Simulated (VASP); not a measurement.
# Pd (P3_121) in VASP: notebook

The runs below take Pd through single point, with PBEsol.

All numbers are computed with VASP 6.6.1; they aren't measurements. Logs are shortened: lines on timing, memory, paths and dates and some standing lists are left out, and cuts for length are marked.

### Step 1. The structure

It takes space group P3_121 (No. 152, trigonal). Conventional cell: a = 3.604 Å, b = 3.604 Å, c = 4.089 Å, α = 90.00°, β = 90.00°, γ = 120.00°. Pd (site symmetry 2) has 2 Pd at 1.96 Å as nearest neighbours.

The cell was built by a generator and needn't be a form met in nature.

### Step 2. Single point, PBEsol

The input, INCAR:

```
SYSTEM = Pd
  ALGO = Normal
  EDIFF = 1E-6
  ENCUT = 520
  GGA = PS
  ISIF = 2
  ISMEAR = 0
  LASPH = .True.
  LCHARG = .True.
  LELF = .True.
  LREAL = .False.
  LVHAR = .True.
  LWAVE = .False.
  NBANDS = 22
  NELM = 100
  PREC = Accurate
  SIGMA = 0.1
```

The input, KPOINTS:

```
k-points
0
Gamma
  6 6 4
  0 0 0
```

The input, POSCAR:

```
Pd
1.0
    3.6038394014      0.0000000000      0.0000000000
   -1.8019197007      3.1210164728      0.0000000000
    0.0000000000      0.0000000000      4.0886764389
Pd
3
Direct
    0.2254000000      0.0000000000      0.3333333333
    0.0000000000      0.2254000000      0.6666666667
    0.7746000000      0.7746000000      0.0000000000
```

Potentials or basis: VASP PAW PBE potentials, release 64 (Pd).

Started as:

```bash
$ cat potpaw_PBE.64/Pd/POTCAR > POTCAR
$ mpirun -np 1 vasp_std > vasp.out
```

OUTCAR:

```text
SYSTEM = Pd
   EDIFF = 1E-6
   ENCUT = 520
   GGA = PS
   ISIF = 2
   ISMEAR = 0
   LASPH = .True.
   LREAL = .False.
   NELM = 100
   PREC = Accurate

 ion  position               nearest neighbor table
   1  0.225  0.000  0.333-   3 1.96   2 1.96   3 2.84   3 2.84   2 2.84   2 2.84   2 3.07   3 3.07

   2  0.000  0.225  0.667-   3 1.96   1 1.96   3 2.84   3 2.84   1 2.84   1 2.84   1 3.07   3 3.07

   3  0.775  0.775  0.000-   1 1.96   2 1.96   1 2.84   2 2.84   2 2.84   1 2.84   1 3.07   2 3.07

  LATTYP: Found a hexagonal cell.
 ALAT       =     3.6038394014
 C/A-ratio  =     1.1345334749

  Lattice vectors:

 A1 = (   3.6038394014,   0.0000000000,   0.0000000000)
 A2 = (  -1.8019197007,   3.1210164728,   0.0000000000)
 A3 = (   0.0000000000,   0.0000000000,   4.0886764389)

Analysis of symmetry for initial positions (statically):
=====================================================================
 Subroutine PRICEL returns:
 Original cell was already a primitive cell.

 Routine SETGRP: Setting up the symmetry group for a
 hexagonal supercell.

 Subroutine GETGRP returns: Found  6 space group operations
 (whereof  2 operations were pure point group operations)
 out of a pool of 24 trial point group operations.

The static configuration has the point symmetry C_2 .
 The point group associated with its full space group is D_3 .

Analysis of symmetry for dynamics (positions and initial velocities):
=====================================================================
 Subroutine PRICEL returns:
 Original cell was already a primitive cell.

 Routine SETGRP: Setting up the symmetry group for a
 hexagonal supercell.

 Subroutine GETGRP returns: Found  6 space group operations
 (whereof  2 operations were pure point group operations)
 out of a pool of 24 trial point group operations.

The dynamic configuration has the point symmetry C_2 .
 The point group associated with its full space group is D_3 .

 Subroutine INISYM returns: Found  6 space group operations
 (whereof  2 operations are pure point group operations),
 and found     1 'primitive' translations

[... 89 lines left out ...]
   ISPIN  =      1    spin polarized calculation?
   LNONCOLLINEAR =      F non collinear calculations
   LSORBIT =      F    spin-orbit coupling
   LASPH  =      T    aspherical Exc in radial PAW
   ENCUT  =  520.0 eV  38.22 Ry    6.18 a.u.   6.70  6.70  7.60*2*pi/ulx,y,z
   NELM   =    100;   NELMIN=  2; NELMDL= -5     # of ELM steps
   EDIFF  = 0.1E-05   stopping-criterion for ELM
   LREAL  =      F    real-space projection
   EDIFFG = 0.1E-04   stopping-criterion for IOM
   NSW    =      0    number of steps for IOM
   IBRION =     -1    ionic relax: 0-MD 1-quasi-New 2-CG
   NFREE  =      0    steps in history (QN), initial steepest desc. (CG)
   ISIF   =      2    stress and relaxation
   ISYM   =      2    0-nonsym 1-usesym 2-fastsym
   POTIM  = 0.5000    time-step for ionic-motion
   TEBEG  =    0.0;   TEEND  =   0.0 temperature during run
   PSTRESS=    0.0 pullay stress
   NELECT =      30.0000    total number of electrons
   NUPDOWN=      -1.0000    fix difference up-down
   EMIN   =  10.00;   EMAX   =-10.00  energy-range for DOS
   EFERMI =   0.00;   METHOD = LEGACY
   ISMEAR =     0;   SIGMA  =   0.10  broadening in eV -4-tet -1-fermi 0-gaus
   EFERMI_NEDOS =   21; number of points for ismear=-14 and -15
   IALGO  =     38    algorithm
   IMIX   =      4    mixing-type and parameters
     AMIX     =   0.40;   BMIX     =  1.00
     AMIX_MAG =   1.60;   BMIX_MAG =  1.00
  volume/ion in A,a.u.               =      15.33       103.45
  Fermi-wavevector in a.u.,A,eV,Ry     =   1.419822  2.683074 27.427902  2.015894
  Thomas-Fermi vector in A             =   2.540802
   LORBIT       =      0    0 simple, 1 ext, 2 COOP (PROOUT), +10 PAW based schemes
   GGA     = PS    functional components
   LHFCALC =     F    Hartree Fock is set to
   AEXX    =    0.0000 exact exchange contribution
   IVDW    =     0    specifies the selected vdW correction
   LEPSILON=     F    determine dielectric tensor
   LRPA    =     F    only Hartree local field effects (RPA)
 non-spin polarized calculation
 Gauss-broadening in eV      SIGMA  =   0.10
  energy-cutoff  :      520.00
  volume of cell :       45.99
 maximum number of plane-waves:      1263
 NGX is ok and might be reduce to    28

 number of electron      30.0000003 magnetization

 Free energy of the ion-electron system (eV)
  ---------------------------------------------------
  ext. energy  EPLUGINS =         0.00000000
  ---------------------------------------------------
  free energy    TOTEN  =        -8.07938592 eV

  energy without entropy =       -8.06176393  energy(sigma->0) =       -8.07057492

 E-fermi :  10.0557     XC(G=0): -12.8790

 val. band max:       10.0498089149   @ k =   0.5000   0.0000   0.5000
 cond. band min:      10.0570912320   @ k =   0.0000   0.0000   0.5000
 fundamental gap:      0.0072823170
 Fermi energy:        10.0556542495

 k-point     1 :       0.0000    0.0000    0.0000
  band No.  band energies     occupation
      1       2.1711      2.00000
      2       2.1711      2.00000
      3       2.5021      2.00000
      4       2.9902      2.00000
      5       3.1292      2.00000
      6       3.1292      2.00000
[... 589 lines left out ...]
     21      14.7648      0.00000
     22      27.8002      0.00000

------------------------ aborting loop because EDIFF is reached ----------------------------------------

  FORCE on cell =-STRESS in cart. coord.  units (eV):
  Direction    XX          YY          ZZ          XY          YZ          ZX
  --------------------------------------------------------------------------------------
  -------------------------------------------------------------------------------------
  Total       17.3311451     17.3311451     39.7718937     -0.0000000     -0.0000000     -0.0000000
  in kB      603.8006910    603.8006910   1385.6151367     -0.0000000     -0.0000000     -0.0000000
  external PRESSURE =     864.4055062 kB  Pullay stress =       0.0000000 kB

 VOLUME and BASIS-vectors are now :
 -----------------------------------------------------------------------------
  energy-cutoff  :      520.00
  volume of cell :       45.99
      direct lattice vectors                 reciprocal lattice vectors
     3.603839401  0.000000000  0.000000000     0.277481843  0.160204217  0.000000000
    -1.801919701  3.121016473  0.000000000     0.000000000  0.320408434  0.000000000
     0.000000000  0.000000000  4.088676439     0.000000000  0.000000000  0.244577925

 POSITION                                       TOTAL-FORCE (eV/Angst)
 -----------------------------------------------------------------------------------
      0.81231      0.00000      1.36289        17.164908      0.000000     -0.000000
     -0.40615      0.70348      2.72578        -8.582454     14.865247      0.000000
      1.39577      2.41754      0.00000        -8.582454    -14.865247      0.000000
 -----------------------------------------------------------------------------------
    total drift:                                0.000000     -0.000000     -0.000000

  FREE ENERGIE OF THE ION-ELECTRON SYSTEM (eV)
  ---------------------------------------------------
  free  energy   TOTEN  =        -8.0793859165 eV

  energy  without entropy=       -8.0617639256  energy(sigma->0) =       -8.07057492
```

Wall time 11 s (1 thread of AMD EPYC 9R45 (Zen 5), shared host); peak memory 0.13 GiB.

What came out:

* Free energy: -8.0794 eV
* Pressure: 86.4 GPa
* Largest force: 17.165 eV/Å
* Band gap on the k mesh: none (metal or under the smearing width)

Forces on the atoms (eV/Å):
```
Pd   17.165   0.000   0.000
Pd   -8.582  14.865   0.000
Pd   -8.582 -14.865   0.000
```

Caveat: the k mesh is coarse (spacing up to 0.38 Å⁻¹), so the values aren't converged; the pressure on the cell as given is tens of GPa; the PAW data sets were made with another functional, which shifts forces and pressure a little.

### Step 3. Single point, PBEsol

This run uses another cell than the first one: it holds 1 atom, not 3.

The input, INCAR:

```
SYSTEM = Pd
PREC = Accurate
ENCUT = 520
EDIFF = 1E-6
ISMEAR = 0
SIGMA = 0.1
LREAL = .False.
LASPH = .True.
NELM = 100
ALGO = Normal
ISIF = 2
LWAVE = .False.
LCHARG = .True.
GGA = PS
LELF = .True.
LVHAR = .True.
NBANDS = 11
```

The input, KPOINTS:

```
regular mesh
0
Gamma
  8 8 8
  0 0 0
```

The input, POSCAR:

```
Pd
1.0
   -1.5722810000      1.5722810000      1.5722810000
    1.5722810000     -1.5722810000      1.5722810000
    1.5722810000      1.5722810000     -1.5722810000
Pd
1
Direct
    0.0000000000      0.0000000000      0.0000000000
```

Potentials or basis: VASP PAW PBE potentials, release 64 (Pd).

Started as:

```bash
$ cat potpaw_PBE.64/Pd/POTCAR > POTCAR
$ mpirun -np 1 vasp_std > vasp.out
```

Wall time 4.4 s (1 thread of Intel Xeon Platinum 8488C (Sapphire Rapids), shared host); peak memory 0.12 GiB.

Results (log left out):

```
Free energy            : -5.8584 eV
Pressure               : -9.9 GPa
Band gap on the k mesh : none (metal or under the smearing width)
```

Levels at points of the mesh, in eV from the Fermi level:
```
           k point  band 1  band 2  band 3  band 4  band 5  band 6  band 7  band 8  band 9  band 10
(0.00, 0.00, 0.00)   -6.80   -2.71   -2.71   -2.71   -0.84   -0.84   19.23   19.23   19.23    26.54
(0.50, 0.00, 0.00)   -4.91   -3.82   -0.91   -0.62    0.59    1.44    7.51   14.98   17.29    23.62
(0.50, 0.50, 0.50)   -4.81   -4.81    0.23    0.23    0.23    8.99    8.99    8.99   16.84    17.09
```

Caveat: the PAW data sets were made with another functional, which shifts forces and pressure a little.

### Step 4. Single point, PBEsol

This run uses another cell than the first one: it holds 4 atoms, not 3.

The input, INCAR:

```
SYSTEM = Pd
ALGO = Fast
EDIFF = 1E-7
ENCUT = 520
GGA = PS
ISIF = 2
ISMEAR = 0
LASPH = .TRUE.
LCHARG = .TRUE.
LELF = .TRUE.
LREAL = .FALSE.
LVHAR = .TRUE.
LWAVE = .FALSE.
NBANDS = 28
NELM = 100
PREC = Accurate
SIGMA = 0.1
```

The input, KPOINTS:

```
k-points
0
G
  6 6 4
  0 0 0
```

The input, POSCAR:

```
Pd
1.0
    2.1051807153     -3.5678909111      0.0000000000
    2.1051807153      3.5678909111      0.0000000000
    0.0000000000      0.0000000000      4.2159619292
Pd
4
Direct
    0.1525000000      0.8475000000      0.0785000000
    0.6525000000      0.3475000000      0.4215000000
    0.8475000000      0.1525000000      0.9215000000
    0.3475000000      0.6525000000      0.5785000000
```

Started as:

```bash
$ cat potpaw_PBE.64/Pd/POTCAR > POTCAR
$ mpirun -np 1 vasp_std > vasp.out
```

Run time: 89 s. Hardware: 1 thread of Intel Xeon Platinum 8375C at 2.90GHz (Ice Lake), shared host; peak memory 0.2 GiB.

The run converged. Its results:

| Item | Value |
| --- | --- |
| Free energy | -20.6758 eV |
| Pressure | 22.2 GPa |
| Largest force | 1.454 eV/Å |
| Band gap on the k mesh | none (metal or under the smearing width) |

Forces in eV/Å, atoms in the order of the input:
```
Pd   0.000 -1.446  0.149
Pd   0.000 -1.446 -0.149
Pd   0.000  1.446 -0.149
Pd   0.000  1.446  0.149
```

Stress tensor (GPa, compression positive):
```
15.46  0.00  0.00
 0.00 35.37  0.00
 0.00  0.00 15.90
```

Levels at points of the mesh, in eV from the Fermi level:
| k point | band 16 | band 17 | band 18 | band 19 | band 20 | band 21 | band 22 | band 23 | band 24 | band 25 |
| --- | --- | --- | --- | --- | --- | --- | --- | --- | --- | --- |
| (0.00, 0.00, 0.00) | -1.68 | -1.61 | -0.57 | -0.41 | 0.16 | 0.17 | 3.91 | 6.03 | 6.27 | 6.94 |
| (0.50, 0.00, 0.00) | -1.29 | -1.18 | -1.18 | -0.55 | -0.55 | 0.27 | 0.27 | 5.48 | 5.48 | 6.32 |
| (0.50, 0.50, 0.00) | -1.16 | -0.77 | -0.71 | -0.65 | -0.28 | 0.12 | 0.60 | 2.06 | 7.39 | 7.52 |
| (0.00, 0.00, 0.50) | -2.27 | -1.23 | -1.23 | -0.27 | -0.27 | -0.02 | -0.02 | 8.50 | 8.50 | 9.68 |
| (0.50, 0.00, 0.50) | -1.46 | -0.52 | -0.52 | -0.35 | -0.35 | 0.63 | 0.63 | 2.28 | 2.28 | 5.18 |
| (0.50, 0.50, 0.50) | -1.87 | -0.63 | -0.63 | -0.32 | -0.32 | 0.84 | 0.84 | 2.67 | 2.67 | 7.18 |

Caveat: the k mesh is coarse (spacing up to 0.37 Å⁻¹), so the values aren't converged; so large a pressure means that the cell lies far from this level's equilibrium, or that cutoff or potentials fall short; the potentials were made for another functional, which shifts forces and pressure.

### Step 5. The runs side by side

| cell | k mesh | mesh quality | gap on the mesh (eV) | pressure (GPa) | largest force (eV/Å) |
| --- | --- | --- | --- | --- | --- |
| P3_121, 15.33 Å³/atom | 6 × 6 × 4 | coarse | none | 86.4 | 17.16 |
| Im-3m, 15.55 Å³/atom | 8 × 8 × 8 | not flagged | none | -9.9 | - |
| Cmce, 15.83 Å³/atom | 6 × 6 × 4 | coarse | none | 22.2 | 1.45 |

Alike in all rows: task single point; level PBEsol; potentials or basis VASP PAW PBE potentials, release 64 (Pd); no spin polarisation; cutoff (eV) 520; smearing gaussian 0.1 eV.

Caveats: some runs use coarse meshes; the PAW data sets were made with another functional, which shifts forces and pressure a little (some runs); the pressure on the cell as given is tens of GPa (some runs); so large a pressure means that the cell lies far from this level's equilibrium, or that cutoff or potentials fall short (some runs); the potentials were made for another functional, which shifts forces and pressure (some runs).

Total energies depend on the potentials used, so only differences within one code and one set of settings carry meaning.
